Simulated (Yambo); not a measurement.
# InP (P6_3mc) in Yambo: convergence with bands in self energy

Aim: find how far bands in self energy must go before the results for InP settle, at PBEsol. This setting moves, with any that are tied to it; all else stays.

All numbers are computed with Yambo 5.3.0; they aren't measurements. Logs are shortened: lines on timing, memory, paths and dates and some standing lists are left out, and cuts for length are marked.

**1. Starting point**

The structure is hexagonal, space group P6_3mc (No. 186). Conventional cell: a = 4.168 Å, b = 4.168 Å, c = 6.840 Å, α = 90.00°, β = 90.00°, γ = 120.00°. In (site symmetry 3m) is surrounded by 4 P at 2.55 to 2.56 Å. Around P (site symmetry 3m) lie 4 In at 2.55 to 2.56 Å.

Measurements of this composition are mostly on another form, of space group No. 216.

**2. With bands in self energy 46**

The input, g0w03.in:

```
gw0
dyson
el_el_corr
rim_cut
HF_and_locXC
ppa
em1d
RandQpts= 1000000
RandGvec= 50 RL
EXXRLvcs= 82 Ry
VXCRLvcs= 82 Ry
Chimod= "HARTREE"
% BndsRnXp
 1 | 146 |
%
NGsBlkXp= 12 Ry
% LongDrXp
 1 | 1 | 1 |
%
PPAPntXp= 27.21138 eV
% GbndRnge
 1 | 46 |
%
GTermKind= "none"
DysSolver= "n"
ExtendOut
% QPkrange
 1 | 1 | 25 | 27 |
%
```

The input, scf.in:

```
&CONTROL
  calculation = 'scf'
  prefix = 'pwscf'
  outdir = './tmp'
  pseudo_dir = './pseudo'
/
&SYSTEM
  ibrav = 0
  nat = 4
  ntyp = 2
  ecutwfc = 82
  nbnd = 36
  occupations = 'smearing'
  smearing = 'fd'
  degauss = 0.00367493
  force_symmorphic = .true.
/
&ELECTRONS
  conv_thr = 8d-10
  electron_maxstep = 120
  mixing_beta = 0.5
/
ATOMIC_SPECIES
In   114.8180 In.upf
P     30.9738 P.upf
CELL_PARAMETERS angstrom
   4.1681106533    0.0000000000    0.0000000000
  -2.0840553266    3.6096897115    0.0000000000
   0.0000000000    0.0000000000    6.8399900700
ATOMIC_POSITIONS crystal
In     0.3333333333    0.6666666667    0.0001962500
In     0.6666666667    0.3333333333    0.5001962500
P      0.3333333333    0.6666666667    0.3748047500
P      0.6666666667    0.3333333333    0.8748047500
K_POINTS automatic
6 6 4 0 0 0
```

The input, nscf.in:

```
&CONTROL
  calculation = 'nscf'
  prefix = 'pwscf'
  outdir = './tmp'
  pseudo_dir = './pseudo'
/
&SYSTEM
  ibrav = 0
  nat = 4
  ntyp = 2
  ecutwfc = 82
  nbnd = 146
  occupations = 'fixed'
  force_symmorphic = .true.
/
&ELECTRONS
  conv_thr = 1d-08
  diago_full_acc = .true.
  diago_thr_init = 1d-06
/
ATOMIC_SPECIES
In   114.8180 In.upf
P     30.9738 P.upf
CELL_PARAMETERS angstrom
   4.1681106533    0.0000000000    0.0000000000
  -2.0840553266    3.6096897115    0.0000000000
   0.0000000000    0.0000000000    6.8399900700
ATOMIC_POSITIONS crystal
In     0.3333333333    0.6666666667    0.0001962500
In     0.6666666667    0.3333333333    0.5001962500
P      0.3333333333    0.6666666667    0.3748047500
P      0.6666666667    0.3333333333    0.8748047500
K_POINTS automatic
3 3 4 0 0 0
```

Potentials or basis: PseudoDojo 0.4 SR PBEsol stringent.

Run with:

```
$ OMP_NUM_THREADS=1 pw.x -in scf.in > scf.out
$ OMP_NUM_THREADS=1 pw.x -in nscf.in > nscf.out
$ cd tmp/pwscf.save; p2y; mv SAVE ../..; cd ../..
$ OMP_NUM_THREADS=1 yambo
$ mkdir -p g0w03; ln -s $PWD/g0w00/ndb.pp* g0w03/
$ mkdir -p g0w03; ln -s $PWD/g0w00/ndb.RIM g0w03/
$ OMP_NUM_THREADS=1 yambo -F g0w03.in -J g0w03 -C g0w03_out
```

Results (log left out):

* Band gap on the k mesh, mean-field level: 0.55 eV, direct
* Quasiparticle gap: 1.31 eV
* Least direct quasiparticle gap: 1.31 eV
* Quasiparticle gap at Γ: 1.31 eV
* Band gap of the same states before the correction: 0.55 eV

**3. With bands in self energy 66**

The input, g0w04.in:

```
gw0
dyson
el_el_corr
rim_cut
HF_and_locXC
ppa
em1d
RandQpts= 1000000
RandGvec= 50 RL
EXXRLvcs= 82 Ry
VXCRLvcs= 82 Ry
Chimod= "HARTREE"
% BndsRnXp
 1 | 146 |
%
NGsBlkXp= 12 Ry
% LongDrXp
 1 | 1 | 1 |
%
PPAPntXp= 27.21138 eV
% GbndRnge
 1 | 66 |
%
GTermKind= "none"
DysSolver= "n"
ExtendOut
% QPkrange
 1 | 1 | 25 | 27 |
%
```

scf.in is that of step 2.

nscf.in is that of step 2.

Potentials or basis: PseudoDojo 0.4 SR PBEsol stringent.

Run with:

```
$ OMP_NUM_THREADS=1 pw.x -in scf.in > scf.out
$ OMP_NUM_THREADS=1 pw.x -in nscf.in > nscf.out
$ cd tmp/pwscf.save; p2y; mv SAVE ../..; cd ../..
$ OMP_NUM_THREADS=1 yambo
$ mkdir -p g0w04; ln -s $PWD/g0w00/ndb.pp* g0w04/
$ mkdir -p g0w04; ln -s $PWD/g0w00/ndb.RIM g0w04/
$ OMP_NUM_THREADS=1 yambo -F g0w04.in -J g0w04 -C g0w04_out
```

The run converged. Its results:

```
Band gap on the k mesh, mean-field level          : 0.55 eV, direct
Quasiparticle gap                                 : 1.34 eV
Least direct quasiparticle gap                    : 1.34 eV
Quasiparticle gap at Γ                            : 1.34 eV
Band gap of the same states before the correction : 0.55 eV
```

**4. With bands in self energy 146**

The input, g0w01.in:

```
gw0
dyson
el_el_corr
rim_cut
HF_and_locXC
ppa
em1d
RandQpts= 1000000
RandGvec= 50 RL
EXXRLvcs= 82 Ry
VXCRLvcs= 82 Ry
Chimod= "HARTREE"
% BndsRnXp
 1 | 146 |
%
NGsBlkXp= 12 Ry
% LongDrXp
 1 | 1 | 1 |
%
PPAPntXp= 27.21138 eV
% GbndRnge
 1 | 146 |
%
GTermKind= "none"
DysSolver= "n"
ExtendOut
% QPkrange
 1 | 1 | 25 | 27 |
%
```

scf.in is that of step 3.

nscf.in is that of step 3.

Potentials or basis: PseudoDojo 0.4 SR PBEsol stringent.

Run with:

```
$ OMP_NUM_THREADS=1 pw.x -in scf.in > scf.out
$ OMP_NUM_THREADS=1 pw.x -in nscf.in > nscf.out
$ cd tmp/pwscf.save; p2y; mv SAVE ../..; cd ../..
$ OMP_NUM_THREADS=1 yambo
$ mkdir -p g0w01; ln -s $PWD/g0w00/ndb.pp* g0w01/
$ mkdir -p g0w01; ln -s $PWD/g0w00/ndb.RIM g0w01/
$ OMP_NUM_THREADS=1 yambo -F g0w01.in -J g0w01 -C g0w01_out
```

Yambo's report:

```text
[... sections 02.01 to 02.04 as in the set-up run ...]

  [02.05] Energies & Occupations
  ==============================

  [X] === General ===
  [X] Electronic Temperature                        :  0.000000  0.000000 [eV K]
  [X] Bosonic    Temperature                        :  0.000000  0.000000 [eV K]
  [X] Finite Temperature mode                       : no
  [X] El. density                                   :  0.50529E+24 [cm-3]
  [X] Fermi Level                                   :  7.950312 [eV]

  [X] === Gaps and Widths ===
  [X] Conduction Band Min                           :  0.554035 [eV]
  [X] Valence Band Max                              :  0.000000 [eV]
  [X] Filled Bands                                  :  26
  [X] Empty Bands                                   :   27  146
  [X] Direct Gap                                    :  0.554035 [eV]
  [X] Direct Gap localized at k                     :  1
  [X] Indirect Gap                                  :  0.554035 [eV]
  [X] Indirect Gap between kpts                     :  1  1
  [X] Last valence band width                       :  2.302227 [eV]
  [X] 1st conduction band width                     :  2.563619 [eV]

 [03] Transferred momenta grid and indexing
 ==========================================

 IBZ Q-points                                      :  10
 BZ  Q-points                                      :   36

 K/Q-points units:
 rlu = crystal or reduced units; cc = cartesian coordinates; iku = interal k-units

 Q [ 1]         [rlu]:  0.000000  0.000000  0.000000
 Q [ 2]         [rlu]:  0.000000  0.000000  0.250000
 Q [ 3]         [rlu]:  0.000000  0.000000 -0.500000
 Q [ 4]         [rlu]:  0.36670E-16  0.33333       0.0000
 Q [ 5]         [rlu]:  0.36670E-16  0.33333      0.25000
 Q [ 6]         [rlu]:  0.36670E-16  0.33333     -0.50000
 Q [ 7]         [rlu]:  0.333333  0.333333  0.000000
 Q [ 8]         [rlu]:  0.333333  0.333333  0.250000
 Q [ 9]         [rlu]:  0.333333  0.333333 -0.500000
 Q [10]         [rlu]: -0.36670E-16 -0.33333      0.25000

 [04] Coloumb potential Random Integration (RIM)
 ===============================================

 Summary of Coulomb integrals for non-metallic bands |Q|[au] RIM/Bare

 Q [1] 0.100000E-4 0.926262 * Q [2] 0.121525 0.633533
 Q [3] 0.243050 0.866159 * Q [4] 0.307036 1.146773
 Q [5] 0.330212 1.090953 * Q [10] 0.330212 1.092118
 Q [6] 0.391592 1.025263 * Q [7] 0.531803 1.046484
 Q [8] 0.545511 1.040148 * Q [9] 0.584711 1.026849

 [05] Dipoles
 ============

  [05.01] Setup: observables and procedures
  =========================================

  [WARNING] [x,Vnl] slows the Dipoles computation. To neglect it rename the ns.kb_pp file
  [WF-Oscillators/G space/Transverse up loader] Normalization (few states)  min/max  :  0.63145E-17   1.0000

  [WR./g0w01//ndb.dipoles]--------------------------------------------------------
   Brillouin Zone Q/K grids (IBZ/BZ)                :   10   36   10   36
   RL vectors                                       :  10371 [WF]
   Fragmentation                                    : yes
   Electronic Temperature                           :  0.000000 [K]
[... 47 lines left out ...]
  Non-Local XC kind (nlXC) : Hartree-Fock

  Corrections @ K [1] :  [eV]
 <25|nlXC|25> = -14.83583 -0.67200E-17 <25|lXC|25> = -12.75007  0.94408E-16
 <26|nlXC|26> = -14.83588  0.18411E-17 <26|lXC|26> = -12.75007 -0.18882E-15
 <27|nlXC|27> = -8.066986 -0.16667E-16 <27|lXC|27> = -11.84195 -0.14161E-15

 [08] Dyson equation: Newton solver
 ==================================

  [08.01] G0W0 (W PPA)
  ====================

  [  GW  ] Bands range     :    1  146
  [GW/PPA] G damping       :  0.100000 [eV]

  QP @ state[ 1 ] K range:  1  1
  QP @ state[ 1 ] b range:  25  27

   Current Q-pt index             :  1
   :: PP condition fails/total    :  0.167716
   :: Time ordering fails/rest    :  0.499960
   :: Mean rel dev of PP cond     :  0.167720
   Current Q-pt index             :  2
   :: PP condition fails/total    :  0.160787
   :: Time ordering fails/rest    :  0.500014
   :: Mean rel dev of PP cond     :  0.160792
   Current Q-pt index             :  3
   :: PP condition fails/total    :  0.159670
   :: Time ordering fails/rest    :  0.500052
   :: Mean rel dev of PP cond     :  0.159675
   Current Q-pt index             :   4
[... 13 lines left out ...]
   :: Time ordering fails/rest    :  0.500010
   :: Mean rel dev of PP cond     :  0.155361
   Current Q-pt index             :   8
   :: PP condition fails/total    :  0.155384
   :: Time ordering fails/rest    :  0.500018
   :: Mean rel dev of PP cond     :  0.155389
   Current Q-pt index             :   9
   :: PP condition fails/total    :  0.153754
   :: Time ordering fails/rest    :  0.500051
   :: Mean rel dev of PP cond     :  0.153758
   Current Q-pt index             :  10
   :: PP condition fails/total    :  0.158831
   :: Time ordering fails/rest    :  0.499936
   :: Mean rel dev of PP cond     :  0.158835

  [08.02] QP properties and I/O
  =============================

  Legend (energies in eV)
  - B  : Band       - Eo  : bare energy
  - E  : QP energy  - Z   : Renormalization factor
  - So : Sc(Eo)     - S   : Sc(E)
  - dSp: Sc derivative precision

  - lXC: Local XC (Perdew, Burke & Ernzerhof SOL(X)+Perdew, Burke & Ernzerhof SOL(C))
  -nlXC: non-Local XC (Hartree-Fock)

  QP [eV] @ K [1] (iku):  0.000000  0.000000  0.000000
   B=25 Eo= -0.00 E= -0.50 E-Eo= -0.50 Re(Z)=0.78 Im(Z)=-0.154928E-2 nlXC= -14.8358 lXC= -12.7501 So=  1.44561
   B=26 Eo=  0.00 E= -0.50 E-Eo= -0.50 Re(Z)=0.78 Im(Z)=-0.154361E-2 nlXC= -14.8359 lXC= -12.7501 So=  1.44547
   B=27 Eo=  0.55 E=  0.83 E-Eo=  0.27 Re(Z)=0.79 Im(Z)=-0.144697E-2 nlXC= -8.06699 lXC= -11.8420 So= -3.42906

  [WR./g0w01//ndb.QP]-------------------------------------------------------------
   Lattice constants                                :   7.87659   6.82132  12.92571
   Coulomb cutoff potential                         : none
   Electronic Temperature                           :  0.000000 [K]
   Bosonic    Temperature                           :  0.000000 [K]
   Green`s function   energies                      : Perdew, Burke & Ernzerhof SOL(X)+Perdew, Burke & Ernzerhof SOL(C)
   wavefunctions                                    : Perdew, Burke & Ernzerhof SOL(X)+Perdew, Burke & Ernzerhof SOL(C)
   PPA    diel. fun.  energies                      : Perdew, Burke & Ernzerhof SOL(X)+Perdew, Burke & Ernzerhof SOL(C)
   wavefunctions                                    : Perdew, Burke & Ernzerhof SOL(X)+Perdew, Burke & Ernzerhof SOL(C)
   QP tot states                                    :  3
   GW solver                                        : Newton
   GW approximation                                 : PPA
   PPA imaginary Energy                             :  27.21138 ev
   RIM G`s                                          :   55
   RIM random pts                                   :  1000000
   dS/dw steps                                      :  2
   dS/dw step                                       :  0.100000 ev
   X G`s                                            :   537 used
   X G`s                                            :   537 disk
   X bands                                          :    1  146
   X poles                                          :  100.0000 o/o
   X e/h E range                                    : -1.000000 -1.000000 ev
   X Hxc Kernel                                     : HARTREE
   X BZ energy Double Grid                          : no
   X Optical Averaged directions                    : none
   Sc/G bands                                       :    1  146
   Sc/G damping                                     :  0.100000 ev
   Sc bands terminator                              : no
   Sx RL components                                 :   8701

   QP @ state[ 1 ] K range                          :  1  1
   QP @ state[ 1 ] b range                          :  25  27
   GF energies kind                                 : Perdew, Burke & Ernzerhof SOL(X)+Perdew, Burke & Ernzerhof SOL(C)
   GF WF`s kind                                     : Perdew, Burke & Ernzerhof SOL(X)+Perdew, Burke & Ernzerhof SOL(C)
   Xs energies kind                                 : Perdew, Burke & Ernzerhof SOL(X)+Perdew, Burke & Ernzerhof SOL(C)
   Xs WF`s kind                                     : Perdew, Burke & Ernzerhof SOL(X)+Perdew, Burke & Ernzerhof SOL(C)
```

Results:

```yaml
Band_gap_on_the_k_mesh_mean-field_level: 0.55 eV, direct
Quasiparticle_gap: 1.32 eV
Least_direct_quasiparticle_gap: 1.32 eV
Quasiparticle_gap_at_Γ: 1.32 eV
Band_gap_of_the_same_states_before_the_correction: 0.55 eV
```

**5. The series at a glance**

```tsv
bands in self energy	quasiparticle gap at the points computed (eV)
46	1.313
66	1.336
146	1.324
```

Against the tightest run, the quasiparticle gap at the points computed stays within 0.05 eV from 46 on. The tightest run that finished is the yardstick and may itself not be fully converged.

Caveats: all runs use coarse meshes; this version prints the column dSc/dw multiplied by 27.2; spin-orbit coupling is left out, which moves the levels of the heavy elements; an odd mesh through Γ misses points on the zone boundary, where band edges often lie.

Run times: 3 timed runs behind this (inputs of 4 atoms) took 64 s to 2.9 min of wall time each, on one thread of Arm Neoverse V1. The hosts were shared with other jobs, which can slow a run. The ground-state runs before Yambo's aren't counted.
